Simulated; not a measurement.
A plane-wave DFT run (scalar-relativistic PAW potentials unless the input names others): input and command.

```yaml
crystal:
  lattice:
    - [3.0012118629, 0.0, 0.0]
    - [-1.5006059314, 2.5991033977, 0.0]
    - [0.0, 0.0, 29.8192111127]
  atoms:
    - { symbol: O, position: [0.9973933388, 0.9947866776, 0.4705874046] }
    - { symbol: Ni, position: [0.3307271089, 0.6614542177, 0.5] }
    - { symbol: O, position: [0.6640608789, 0.3281217578, 0.5294125954] }
  periodic: [true, true, false]
basis:
  ecutwfc: 420
  ecutrho_ratio: 8
kpoints:
  mp_grid: { grid: [6, 6, 1] }
hamiltonian:
  xc: pbe
  dispersion: d3bj
  hubbard: { sites: [{ species: Ni, l: d, u_eff: 6.2 }] }
scf:
  occupations: { method: gaussian, width: 0.02 }
  n_extra_bands: 4
output:
  forces: true
  eigenvalues: true
  stress: true
```

```bash
dft run input.yaml --threads 2 --pin off --max-ram 5120MiB --backend cpu --events-out ev --progress --plain --runs-dir out
```

Abridged log:
```
Warning: 8 symmetry operations that the atoms keep within the bar at which the run's group was sought (crystal.symmetry.tolerance 1.0e-5, or twice it) were not taken beside the 4 unitary ones that the detection took (of a slab, those that keep its plane). ...
O: projections on atomic orbitals take those of the free atom [He] 2s2 2p4, of charge +0.00 (hamiltonian.pseudopotentials.projection_atoms); the dataset's partial waves leave at most 1.9e-8 of an orbital's norm unspanned inside its sphere
Ni: projections on atomic orbitals take those of the free atom [Ne] 3s2 3p6 3d8 4s2, of charge +0.00 (hamiltonian.pseudopotentials.projection_atoms); the dataset's partial waves leave at most 1.6e-6 of an orbital's norm unspanned inside its sphere
scf.n_extra_bands = 4 over 15 filled bands (N_el = 30.0): the run solves 19 bands
Pseudopotentials: kind: paw
Pseudopotential: O, paw, valence charge 6, recommended cutoff 420 eV (normal)
Pseudopotential: Ni, paw, valence charge 18, recommended cutoff 420 eV (normal)
Functional definition: PBE
Crystal: 3 atoms, lattice volume = 232.604 Å³
Basis set: ecut = 420 eV, 4407 PW (Γ), exchange–correlation on 60×60×576 points (8 copies of the dense FFT grid, shifted against one another)
Bands: 19, of which v1, the nominal top of the filled ones, is band 15 counted from 1 (14 counted from 0)
Symmetry: 4 space group operations
k-points: 13 of 36
Initial density: superposition of atomic densities (neutral atoms: chi_scale 0, normalization atom)
Initial wavefunctions: pseudopotential atomic-orbital guess
Functional: x = pbe(κ = 0.804, μ = 0.21951497), c = pbe(β = 0.06672455)
SCF iter   1: F=—  HF=-6967.771078 eV  |F-HF|=—  |Δ(HF+E_count)|=         —  Δρ=4.52e-2  dr2=2.47e0  ethr=3.10e-3  ⟨swp⟩=10.7  Hψ=1750  notcnv=0
SCF iter   2: F=—  HF=-6968.983612 eV  |F-HF|=—  |Δ(HF+E_count)|=    1.21e0  Δρ=6.72e-2  dr2=7.82e0  ethr=3.10e-3  ⟨swp⟩=4.5  Hψ=729  notcnv=0
SCF iter   3: F=—  HF=-6968.719441 eV  |F-HF|=—  |Δ(HF+E_count)|=   2.64e-1  Δρ=5.73e-2  dr2=5.26e0  ethr=3.10e-3  ⟨swp⟩=4.2  Hψ=768  notcnv=0
SCF iter   4: F=—  HF=-6968.560490 eV  |F-HF|=—  |Δ(HF+E_count)|=   1.59e-1  Δρ=2.99e-2  dr2=1.45e0  ethr=3.10e-3  ⟨swp⟩=2.3  Hψ=493  notcnv=0
SCF iter   5: F=—  HF=-6968.523868 eV  |F-HF|=—  |Δ(HF+E_count)|=   3.66e-2  Δρ=4.37e-3  dr2=3.36e-2  ethr=3.10e-3  ⟨swp⟩=2.7  Hψ=448  notcnv=0
SCF iter   6: F=—  HF=-6968.525883 eV  |F-HF|=—  |Δ(HF+E_count)|=   2.01e-3  Δρ=3.66e-3  dr2=2.32e-2  ethr=1.12e-4  ⟨swp⟩=3.3  Hψ=570  notcnv=0
SCF iter   7: F=—  HF=-6968.523747 eV  |F-HF|=—  |Δ(HF+E_count)|=   2.14e-3  Δρ=2.15e-4  dr2=4.10e-5  ethr=7.74e-5  ⟨swp⟩=2.5  Hψ=330  notcnv=0
SCF iter   8: F=—  HF=-6968.523834 eV  |F-HF|=—  |Δ(HF+E_count)|=   8.74e-5  Δρ=2.44e-4  dr2=6.39e-5  ethr=1.37e-7  ⟨swp⟩=4.1  Hψ=689  notcnv=0
SCF iter   9: F=—  HF=-6968.523827 eV  |F-HF|=—  |Δ(HF+E_count)|=   7.41e-6  Δρ=9.52e-5  dr2=8.43e-6  ethr=1.37e-7  ⟨swp⟩=2.4  Hψ=431  notcnv=0
SCF iter  10: F=—  HF=-6968.523825 eV  |F-HF|=—  |Δ(HF+E_count)|=   1.24e-6  Δρ=3.14e-5  dr2=7.61e-7  ethr=2.81e-8  ⟨swp⟩=2.3  Hψ=405  notcnv=0
SCF iter  11: F=—  HF=-6968.523825 eV  |F-HF|=—  |Δ(HF+E_count)|=   1.70e-7  Δρ=8.44e-6  dr2=1.05e-7  ethr=2.54e-9  ⟨swp⟩=3.0  Hψ=540  notcnv=0
SCF iter  12: F=-6968.523825 eV  HF=-6968.523825 eV  |F-HF|=4.15e-8  |Δ(HF+E_count)|=   9.08e-9  Δρ=5.01e-6  dr2=3.68e-8  ethr=3.33e-10  ⟨swp⟩=9.3  Hψ=1383  notcnv=0
SCF 1 converged in 12 iterations: F = -6968.523825 eV  dr2 = 3.68e-8
SCF converged after 12 iterations
Free energy (F): -6968.523825 eV
Harris-Foulkes:  -6968.523825 eV  (|F-HF|=4.15e-8)
Internal energy: -6968.523825 eV  (E = F + TS)
E sigma→0 (E₀):  -6968.523825 eV
Fermi energy:    -7.657458 eV
  E_disp       = -0.280716  (pairwise vdW)
--- Forces (eV/Å), atoms counted from 1 ---
  atom   1  O      0.00000000     0.00000544    -0.00550444
  atom   2  Ni     0.00000000     0.00000000     0.00000000
  atom   3  O      0.00000000    -0.00000544     0.00550444
--- 2D stress c σ (N/m, compression-positive) ---
       -9.374959       0.000000       0.000000
        0.000000      -9.374155       0.000000
        0.000000       0.000000       0.000000
  P = ½ c Tr σ = -9.3746 N/m
  the weakly bound empty levels are not read free of the cell's end (hubbard_term)
Occupation matrices written to <dir>
```

Apart from outputs and the relaxation, which only the reference makes, the input differs from a reference run on usual settings in basis.ecutrho_ratio: not typed → 8; kpoints.mp_grid.grid: [12, 12, 1] → [6, 6, 1]; scf.n_extra_bands: not typed → 4. The reference, at the same geometry, ended its own course with largest force 0.002 eV/Å, gap on the mesh 1.27 eV. This run converged in 12 SCF iterations with an energy at zero smearing 0.47 meV/atom below the reference's, largest force 0.006 eV/Å, gap on the mesh 1.27 eV. Its k mesh is looser than usual, yet energy, pressure and forces hardly moved.

The run took 5 s on 2 threads of Intel(R) Xeon(R) Platinum 8488C (Sapphire Rapids), with other jobs on the host, peak memory 0.67 GiB.